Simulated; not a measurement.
## Ionic part of the dielectric constant of AlP at 11 GPa, mode by mode

Theory: DFT PBEsol, scalar-relativistic, plane waves, PAW. Cutoff 420 eV, 12×12×6 k-points (Γ-centred), fixed occupations. No spin polarisation. Phonons by linear response, acoustic sum rule imposed.

The structure is hexagonal, space group P6_3mc (No. 186). The conventional cell has a = 3.729 Å, b = 3.729 Å, c = 6.134 Å, α = 90.00°, β = 90.00°, γ = 120.00°. Around Al (site symmetry 3m) lie 4 P at 2.29 to 2.30 Å. P (site symmetry 3m) is surrounded by 4 Al at 2.29 to 2.30 Å.

Other phases may be more stable at this pressure.

The primitive cell has V = 73.87 Å³ and ε∞,zz = 8.686. Each polar mode adds Δε = (4.92064×10⁷/V)·S/ν² along z, with S its oscillator strength in e²/amu, ν in cm⁻¹ and V in Å³.

**Question.** From these modes, find each Δε and ε0,zz.
| ν (cm⁻¹) | S_zz (e²/amu) |
| --- | --- |
| 484.6 | 0.7325 |

**Answer.**
```tsv
ν (cm⁻¹)	Δε
484.6	2.08
```

The sum is 2.078, so ε0,zz = 10.76; the run's tensor has 10.76.

**Question.** Where do the longitudinal modes lie for a wave vector along z?

**Answer.** At 539 cm⁻¹. The Lyddane–Sachs–Teller product Π(ν_LO/ν_TO)² = 1.24 matches ε0/ε∞ = 1.24.

This wurtzite form isn't the usual stable structure of the compound at low pressure.

Cost: 1 run of about 2.6 core-minutes, on AMD EPYC 7R43 (Zen 3) (shared hosts).